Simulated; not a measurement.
Here is a calculation.

The input input:

```
crystal:
  lattice:
    - [0.0, 3.265142, 3.265142]
    - [3.265142, 0.0, 3.265142]
    - [3.265142, 3.265142, 0.0]
  atoms:
    - { symbol: Sn, position: [0.0, 0.0, 0.0] }
    - { symbol: S, position: [0.25, 0.25, 0.25] }
hamiltonian:
  xc: { exchange: pbe, correlation: pbe, exx: { coeff: 0.25, omega: 0.3 } }
  pseudopotentials: { kind: paw }
kpoints:
  mp_grid: { grid: [4, 4, 4] }
  band_path:
    path:
      - [[0.0, 0.0, 0.0], [0.5, 0.0, 0.5], [0.5, 0.25, 0.75], [0.375, 0.375, 0.75], [0.0, 0.0, 0.0], [0.5, 0.5, 0.5], [0.625, 0.25, 0.625], [0.5, 0.25, 0.75], [0.5, 0.5, 0.5], [0.375, 0.375, 0.75]]
      - [[0.625, 0.25, 0.625], [0.5, 0.0, 0.5]]
    npoints: 4
scf:
  occupations: { method: fermi_dirac, width: 0.05 }
  n_extra_bands: 6
output:
  forces: true
  stress: true
  eigenvalues: true
  fatbands: false
  write_density: true
  write_potential: true
  elf: true
  volumetric_format: npy
```

(1) What does it give for the pressure?

(2) Estimate the band gap on the k mesh.

(3) Estimate the band gap along the path.

## Answers

(1) -0.7 GPa.

(2) 0.43 eV, indirect (least direct gap 1.04 eV).

(3) 0.43 eV, indirect (least direct gap 1.04 eV).

Caveat: spin-orbit coupling is left out, which moves the levels of the heavy elements; the PAW data sets come from PBE, with cores solved anew for the run's functional, which leaves a small shift of forces and pressure; the thresholds are loose for stress.

Time and hardware: the HSE03 band structure behind this (2 atoms in its input) took 41 s on one NVIDIA H100 GPU, with 2 threads of AMD EPYC 7R13 (Zen 3). The host was shared, so the time is rough. The program was a development build.
